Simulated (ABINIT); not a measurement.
Crystal: HfPd.

```
Hf Pd
1.0
     3.30558    0.00000    0.00000
     0.00000    3.30558    0.00000
     0.00000    0.00000    3.30558
Hf Pd
1 1
Direct
  0.00000 0.00000 0.00000
  0.50000 0.50000 0.50000
```

The cell comes from a database or a generator and needn't be the stable form of this composition.

Base run:

```yaml
Program: ABINIT 10.8.3 (patched build)
Functional: rPW86PBE
Potentials_or_basis: JTH PAW PBE v2.0
Cutoff: 626 eV
k_mesh: 8 × 8 × 8
Occupations: fermi-dirac, width 0.05 eV
Spin: no spin polarisation
```

Its results: band gap on the k mesh none (metal or under the smearing width); pressure 9.8 GPa.

After a change of settings the same cell gave: band gap on the k mesh none (metal or under the smearing width); pressure -2.6 GPa. Which change was it?
A. functional from rPW86PBE to PW91
B. functional from rPW86PBE to WC
C. functional from rPW86PBE to BLYP
D. functional from rPW86PBE to PBE; potentials or basis from JTH PAW PBE v2.0 to PseudoDojo NC SR PBE v0.5 standard; cutoff from 626 eV to 1116 eV

B.

Caveats: the PAW data sets were made with another functional, which shifts forces and pressure a little; spin-orbit coupling is left out, which moves the levels of the heavy elements.

Run times: 12 timed runs behind this (inputs of 2 atoms) needed 24 s to 2.3 min of wall time each (median 1.9 min), on one thread of Arm Neoverse V1. Of these: PBE single point (2 runs), 38 s to 1.7 min each; PBE band structure (2 runs), 2.2 to 2.3 min each. The times give a sense of scale, and aren't a controlled comparison. The hosts were shared with other jobs.
